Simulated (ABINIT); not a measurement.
# ZnS (F-43m) in ABINIT: further runs

One crystal, ZnS, is run at these levels: LDA, PBE; tasks: relaxation of cell and atoms, single point.

Program: ABINIT 10.8.3 (patched build). These are calculated values, not measurements. Logs are shortened: lines on timing, memory, paths and dates and some standing lists are left out, and cuts for length are marked. The log counts tension as positive stress, the text compression.

## (1) The crystal as given

The structure is cubic, space group F-43m (No. 216). The conventional cell has a = 5.404 Å, b = 5.404 Å, c = 5.404 Å, α = 90.00°, β = 90.00°, γ = 90.00°. Zn (site symmetry -43m) is surrounded by 4 S at 2.34 Å. S (site symmetry -43m) is surrounded by 4 Zn at 2.34 Å.

## (2) Relaxation of cell and atoms, LDA

Contents of run.abi:

```
pp_dirpath "./"
pseudos "Zn.hgh, S.hgh"

acell 3.8212050455 3.8212050455 3.8212050455 Angstrom
rprim
     0.0000000000     0.7071067812     0.7071067812
     0.7071067812     0.0000000000     0.7071067812
     0.7071067812     0.7071067812     0.0000000000
ntypat 2
znucl 30 16
natom 2
typat 1 2
chkprim 0
chksymtnons 0
tolsym 1.0e-6
xred
            3/4            3/4            3/4
            0.0            0.0            0.0

ecut 761.918815 eV
ecutsm 0.5

kptopt 1
ngkpt 7 7 7
nshiftk 1
shiftk 0.0 0.0 0.0

ixc 7

nband 8
occopt 3
tsmear 0.05 eV

nstep 80
tolvrs 1.0e-12

iomode 3
prteig 0
prtebands 0
prtwf 0
prtden 0

ionmov 2
optcell 2
ntime 50
tolmxf 2.0e-5
dilatmx 1.08
```

Potentials or basis: HGH LDA.

On the command line:

```
$ abinit run.abi > log 2>&1
```

run.abo:

```text
.Version 10.8.3 of ABINIT
 Symmetries : space group F-4 3 m (#216); Bravais cF (face-center cubic)
================================================================================
 Values of the parameters that define the memory need of the present run
     intxc =       0    ionmov =       2      iscf =       7    lmnmax =       6
     lnmax =       6     mgfft =      40  mpssoang =       3    mqgrid =    3001
     natom =       2  nloc_mem =       1    nspden =       1   nspinor =       1
    nsppol =       1      nsym =      24    n1xccc =       0    ntypat =       2
    occopt =       3   xclevel =       1
       mpw =        2393          nfft =       64000          nkpt =          20
================================================================================
================================================================================

--------------------------------------------------------------------------------
------------- Echo of variables that govern the present computation ------------
--------------------------------------------------------------------------------
 -outvars: echo values of preprocessed input variables --------
            acell      7.2210310069E+00  7.2210310069E+00  7.2210310069E+00 Bohr
              amu      6.53900000E+01  3.20660000E+01
          chkprim           0
      chksymtnons           0
          dilatmx      1.08000000E+00
             ecut      2.80000000E+01 Hartree
           ecutsm      5.00000000E-01 Hartree
           ionmov           2
              ixc           7
         kptrlatt        7    0    0      0    7    0      0    0    7
          kptrlen      5.05472170E+01
            natom           2
            nband           8
            ngfft          40      40      40
             nkpt          20
            nstep          80
             nsym          24
            ntime          50
           ntypat           2
           occopt           3
          optcell           2
           prtden           0
        prtebands           0
           prteig           0
            prtwf           0
            rprim      0.0000000000E+00  7.0710678120E-01  7.0710678120E-01
                       7.0710678120E-01  0.0000000000E+00  7.0710678120E-01
                       7.0710678120E-01  7.0710678120E-01  0.0000000000E+00
          spgroup         216
           tolmxf      2.00000000E-05
           tolsym      1.00000000E-06
           tolvrs      1.00000000E-12
           tsmear      1.83746611E-03 Hartree
            typat      1  2
           xangst      4.0530000000E+00  4.0530000000E+00  4.0530000000E+00
                       0.0000000000E+00  0.0000000000E+00  0.0000000000E+00
            xcart      7.6590599884E+00  7.6590599884E+00  7.6590599884E+00
                       0.0000000000E+00  0.0000000000E+00  0.0000000000E+00
             xred      7.5000000000E-01  7.5000000000E-01  7.5000000000E-01
                       0.0000000000E+00  0.0000000000E+00  0.0000000000E+00
            znucl       30.00000   16.00000

================================================================================

 chkinp: Checking input parameters for consistency.

================================================================================
== DATASET  1 ==================================================================

--- !DatasetInfo
iteration_state: {dtset: 1, }
dimensions: {natom: 2, nkpt: 20, mband: 8, nsppol: 1, nspinor: 1, nspden: 1, mpw: 2393, }
cutoff_energies: {ecut:  28.0, pawecutdg:  -1.0, }
electrons: {nelect:   8.00000000E+00, charge:   0.00000000E+00, occopt:   3.00000000E+00, tsmear:   1.83746611E-03, }
meta: {optdriver: 0, ionmov: 2, optcell: 2, iscf: 7, paral_kgb: 0, }
...

 Exchange-correlation functional for the present dataset will be:
  LDA: Perdew-Wang 92 LSD fit to Ceperley-Alder data - ixc=7
  J.P.Perdew and Y.Wang, PRB 45, 13244 (1992)

 Real(R)+Recip(G) space primitive vectors, cartesian coordinates (Bohr,Bohr^-1):
 R(1)=  0.0000000  5.1060400  5.1060400  G(1)= -0.0979232  0.0979232  0.0979232
 R(2)=  5.1060400  0.0000000  5.1060400  G(2)=  0.0979232 -0.0979232  0.0979232
 R(3)=  5.1060400  5.1060400  0.0000000  G(3)=  0.0979232  0.0979232 -0.0979232
 Unit cell volume ucvol=  2.6624572E+02 bohr^3
 Angles (23,13,12)=  6.00000000E+01  6.00000000E+01  6.00000000E+01 degrees

 getcut: wavevector=  0.0000  0.0000  0.0000  ngfft=  40  40  40
         ecut(hartree)=     32.659   => boxcut(ratio)=   2.15324

--- Pseudopotential description ------------------------------------------------
- pspini: atom type   1  psp file is ./Zn.hgh
  30.00000   2.00000     10605                znucl, zion, pspdat
    3    1    2    0      2001   0.00000      pspcod,pspxc,lmax,lloc,mmax,r2well

 pspatm : COMMENT -
  the projectors are not normalized,
  so that the KB energies are not consistent with
  definition in PRB44, 8503 (1991).
  However, this does not influence the results obtained hereafter.

- pspini: atom type   2  psp file is ./S.hgh
  16.00000   6.00000     10605                znucl, zion, pspdat
    3    1    1    0      2001   0.00000      pspcod,pspxc,lmax,lloc,mmax,r2well

 pspatm : COMMENT -
  the projectors are not normalized,
  so that the KB energies are not consistent with
  definition in PRB44, 8503 (1991).
  However, this does not influence the results obtained hereafter.

   2.46782528E+01                                ecore*ucvol(ha*bohr**3)
--------------------------------------------------------------------------------

================================================================================

=== [ionmov= 2] Broyden-Fletcher-Goldfarb-Shanno method (forces)
================================================================================

--- Iteration: ( 1/50) Internal Cycle: (1/1)
--------------------------------------------------------------------------------

---SELF-CONSISTENT-FIELD CONVERGENCE--------------------------------------------

--- !BeginCycle
iteration_state: {dtset: 1, itime: 1, icycle: 1, }
solver: {iscf: 7, nstep: 80, nline: 4, wfoptalg: 0, }
tolerances: {tolvrs: 1.00E-12, }
...
[... 555 lines left out ...]
  0.00000000000000E+00  4.72669389618815E+00  4.72669389618815E+00
  4.72669389618815E+00  0.00000000000000E+00  4.72669389618815E+00
  4.72669389618815E+00  4.72669389618815E+00  0.00000000000000E+00
 Unitary Cell Volume (ucvol) [Bohr^3]=  2.11204141350444E+02
 Angles (23,13,12)= [degrees]
  6.00000000000000E+01  6.00000000000000E+01  6.00000000000000E+01
 Lengths [Bohr]
  6.68455461317541E+00  6.68455461317541E+00  6.68455461317541E+00
 Stress tensor in cartesian coordinates (strten) [Ha/bohr^3]
 -1.32027030108422E-07  0.00000000000000E+00  0.00000000000000E+00
  0.00000000000000E+00 -1.32027030108313E-07  0.00000000000000E+00
  0.00000000000000E+00  0.00000000000000E+00 -1.32027030108530E-07
 Total energy (etotal) [Ha]= -1.14622912271490E+01

 Difference of energy with previous step (new-old):
           Absolute (Ha)=-1.90237E-06
           Relative     =-1.65968E-07

 At Broyd/MD step   6, gradients are converged :
  max grad (force/stress) = 1.3203E-05 < tolmxf= 2.0000E-05 ha/bohr (free atoms)

================================================================================

 ----iterations are completed or convergence reached----

 Mean square residual over all n,k,spin=   78.173E-09; max=  12.508E-06
 reduced coordinates (array xred) for    2 atoms
       0.750000000000      0.750000000000      0.750000000000
       0.000000000000      0.000000000000      0.000000000000
 rms dE/dt=  0.0000E+00; max dE/dt=  0.0000E+00; dE/dt below (all hartree)
    1       0.000000000000      0.000000000000      0.000000000000
    2       0.000000000000      0.000000000000      0.000000000000

 cartesian coordinates (angstrom) at end:
    1      3.75188803662030     3.75188803662030     3.75188803662030
    2      0.00000000000000     0.00000000000000     0.00000000000000

 cartesian forces (hartree/bohr) at end:
    1     -0.00000000000000    -0.00000000000000    -0.00000000000000
    2     -0.00000000000000    -0.00000000000000    -0.00000000000000
 frms,max,avg= 0.0000000E+00 0.0000000E+00   0.000E+00  0.000E+00  0.000E+00 h/b

 cartesian forces (eV/Angstrom) at end:
    1     -0.00000000000000    -0.00000000000000    -0.00000000000000
    2     -0.00000000000000    -0.00000000000000    -0.00000000000000
 frms,max,avg= 0.0000000E+00 0.0000000E+00   0.000E+00  0.000E+00  0.000E+00 e/A
 length scales=  6.684554613175  6.684554613175  6.684554613175 bohr
              =  3.537313963929  3.537313963929  3.537313963929 angstroms
 Fermi (or HOMO) energy (hartree) =   0.22007   Average Vxc (hartree)=  -0.34728
 Eigenvalues (hartree) for nkpt=  20  k points:
 kpt#   1, nband=  8, wtk=  0.00292, kpt=  0.0000  0.0000  0.0000 (reduced coord)
  -0.35460    0.16121    0.16121    0.16121    0.31885    0.42109    0.42109    0.42109
      occupation numbers for kpt#   1
   2.00000    2.00000    2.00000    2.00000    0.00000    0.00000    0.00000    0.00000
 prteigrs : prtvol=0 or 1, do not print more k-points.

--- !EnergyTerms
iteration_state     : {dtset: 1, itime: 6, icycle: 1, }
comment             : Components of total free energy in Hartree
kinetic             :  4.59944808104558E+00
hartree             :  1.45040073968296E+00
xc                  : -2.81369020540190E+00
Ewald energy        : -1.07179008571215E+01
psp_core            :  1.16845496836757E-01
local_psp           : -6.19221019688531E+00
non_local_psp       :  2.09481571469445E+00
internal            : -1.14622912271490E+01
'-kT*entropy'       :  6.26635405992690E-16
total_energy        : -1.14622912271490E+01
total_energy_eV     : -3.11904833845871E+02
band_energy         : -2.72417765738567E-01
...

 Cartesian components of stress tensor (hartree/bohr^3)
  sigma(1 1)= -1.32027030E-07  sigma(3 2)=  0.00000000E+00
  sigma(2 2)= -1.32027030E-07  sigma(3 1)=  0.00000000E+00
  sigma(3 3)= -1.32027030E-07  sigma(2 1)=  0.00000000E+00

-Cartesian components of stress tensor (GPa)         [Pressure=  3.8844E-03 GPa]
- sigma(1 1)= -3.88436933E-03  sigma(3 2)=  0.00000000E+00
- sigma(2 2)= -3.88436933E-03  sigma(3 1)=  0.00000000E+00
- sigma(3 3)= -3.88436933E-03  sigma(2 1)=  0.00000000E+00

== END DATASET(S) ==============================================================
================================================================================

 -outvars: echo values of variables after computation  --------
            acell      6.6845546132E+00  6.6845546132E+00  6.6845546132E+00 Bohr
           etotal     -1.1462291227E+01
            fcart     -0.0000000000E+00 -0.0000000000E+00 -0.0000000000E+00
                      -0.0000000000E+00 -0.0000000000E+00 -0.0000000000E+00
            rprim      0.0000000000E+00  7.0710678119E-01  7.0710678119E-01
                       7.0710678119E-01  0.0000000000E+00  7.0710678119E-01
                       7.0710678119E-01  7.0710678119E-01  0.0000000000E+00
           strten     -1.3202703011E-07 -1.3202703011E-07 -1.3202703011E-07
                       0.0000000000E+00  0.0000000000E+00  0.0000000000E+00
           xangst      3.7518880366E+00  3.7518880366E+00  3.7518880366E+00
                       0.0000000000E+00  0.0000000000E+00  0.0000000000E+00
             xred      7.5000000000E-01  7.5000000000E-01  7.5000000000E-01
                       0.0000000000E+00  0.0000000000E+00  0.0000000000E+00
 Calculation completed.
```

Wall time 58 s (1 thread of Arm Neoverse V1, shared host); peak memory 0.07 GiB.

Results:

```yaml
Free_energy: -311.9048 eV
Relaxed_volume: 15.65 Å³/atom
Relaxed_cell: a = 3.537 Å, b = 3.537 Å, c = 3.537 Å, α = 60.00°, β = 60.00°, γ = 60.00°
Space_group_after_relaxing_to_0.05_Å: F-43m (No. 216)
Energy_gained_by_relaxing: 249.6 meV/atom
Ionic_steps: 6
Pressure_after_relaxing: 0.0 GPa
Band_gap_on_the_k_mesh: 3.32 eV, indirect (least direct gap 4.29 eV)
```

Step by step:
```csv
step,energy change (eV),largest force (eV/Å),pressure (GPa),volume (Å³)
1,0.0000,0.0000,-15.90,39.45
2,-0.1766,0.0000,-13.97,37.57
3,-0.4199,0.0000,11.15,28.85
4,-0.4939,0.0000,-2.39,31.98
5,-0.4991,0.0000,-0.25,31.37
6,-0.4991,0.0000,0.00,31.30
```

Final structure:
```
Zn S
1.0
     0.00000    2.50126    2.50126
     2.50126    0.00000    2.50126
     2.50126    2.50126    0.00000
Zn S
1 1
Cartesian
  3.7519 3.7519 3.7519
  0.0000 0.0000 0.0000
```

Caveat: the volume moved by over 15 %; an odd mesh through Γ misses points on the zone boundary, where band edges often lie; the volume moved by -21 % from the deposited cell, more than functionals usually miss; HGH potentials are hard and often keep d shells in the core, so these values are rough. Zero-point motion and thermal expansion aren't in these numbers.

## (3) Single point, LDA (cell relaxed)

Contents of run.abi:

```
# Pseudopotentials
pp_dirpath "./"
pseudos "Zn.hgh, S.hgh"

# Structure
acell 3*1.0
rprim
     0.0000000000     4.7266938909     4.7266938909
     4.7266938909     0.0000000000     4.7266938909
     4.7266938909     4.7266938909     0.0000000000
ntypat 2
znucl 30 16
natom 2
typat 1 2
xred
     0.7500000000     0.7500000000     0.7500000000
     0.0000000000     0.0000000000     0.0000000000
chkprim 0
chksymtnons 0
tolsym 1.0e-6

# Plane-wave basis
ecut 28.0

# k points
kptopt 1
ngkpt 7 7 7
nshiftk 1
shiftk 0.0 0.0 0.0

# Exchange and correlation
ixc 7

# Bands and occupations
nband 8
occopt 3
tsmear 0.00183747

# SCF cycle
nstep 100
tolvrs 1.0e-10

# Output
iomode 3
prtwf 0
prtden 0
prteig 0
prtebands 0
enunit 1
```

Potentials or basis: HGH LDA.

On the command line:

```
$ abinit run.abi > log 2>&1
```

Run time: 5 s. Hardware: 1 thread of Arm Neoverse V1, shared host; peak memory 0.07 GiB.

The run converged. Its results:

```yaml
Free_energy: -311.9057 eV
Pressure: -0.4 GPa
Band_gap_on_the_k_mesh: 3.32 eV, indirect (least direct gap 4.29 eV)
Valence_electrons_inside_the_program's_atomic_spheres: Zn 0.85; S 4.05
```

Levels at points of the mesh, in eV from the valence-band top:
| k point | band 1 | band 2 | band 3 | band 4 | band 5 | band 6 | band 7 | band 8 |
| --- | --- | --- | --- | --- | --- | --- | --- | --- |
| (0.00, 0.00, 0.00) | -14.04 | 0.00 | 0.00 | 0.00 | 4.29 | 7.07 | 7.07 | 7.07 |

Caveat: an odd mesh through Γ misses points on the zone boundary, where band edges often lie; HGH potentials are hard and often keep d shells in the core, so these values are rough.

## (4) Relaxation of cell and atoms, PBE

Contents of run.abi:

```
pp_dirpath "./"
pseudos "Zn.upf, S.upf"

acell 3*1.0 Angstrom
rprim
     0.0000000000     2.7020000000     2.7020000000
     2.7020000000     0.0000000000     2.7020000000
     2.7020000000     2.7020000000     0.0000000000
ntypat 2
znucl 30 16
natom 2
typat 1 2
chkprim 0
chksymtnons 0
tolsym 1.0e-6
xred
            3/4            3/4            3/4
            0.0            0.0            0.0

ecut 42.0
ecutsm 0.5

kptopt 1
ngkpt 7 7 7
nshiftk 1
shiftk 0.0 0.0 0.0

ixc 11

nband 17
occopt 3
tsmear 0.05 eV

nstep 80
tolvrs 1.0e-12

iomode 3
prteig 0
prtebands 0
prtwf 0
prtden 0

ionmov 2
optcell 2
ntime 50
tolmxf 2.0e-5
dilatmx 1.08
```

Potentials or basis: PseudoDojo NC SR PBE v0.4.1 standard.

On the command line:

```
$ abinit run.abi > log 2>&1
```

It took 3 min on 1 thread of Arm Neoverse V2, shared host; peak memory 0.11 GiB.

The run converged. Its results:

```
Free energy                            : -5990.2928 eV
Relaxed volume                         : 20.16 Å³/atom
Relaxed cell                           : a = 3.849 Å, b = 3.849 Å, c = 3.849 Å, α = 60.00°, β = 60.00°, γ = 60.00°
Space group after relaxing (to 0.05 Å) : F-43m (No. 216)
Energy gained by relaxing              : 2.1 meV/atom
Ionic steps                            : 4
Pressure after relaxing                : 0.0 GPa
Band gap on the k mesh                 : 2.02 eV, direct
```

The path:
```
step  energy change (eV)  largest force (eV/Å)  pressure (GPa)  volume (Å³)
   1              0.0000                0.0000            1.58        39.45
   2             -0.0017                0.0000            1.22        39.64
   3             -0.0042                0.0000            0.04        40.30
   4             -0.0042                0.0000            0.00        40.32
```

Final structure:
```
CELL_PARAMETERS angstrom
0.00000 2.72157 2.72157
2.72157 0.00000 2.72157
2.72157 2.72157 0.00000
ATOMIC_POSITIONS crystal
Zn 0.75000 0.75000 0.75000
S 0.00000 0.00000 0.00000
```

Caveat: an odd mesh through Γ misses points on the zone boundary, where band edges often lie. Zero-point motion and thermal expansion aren't in these numbers.
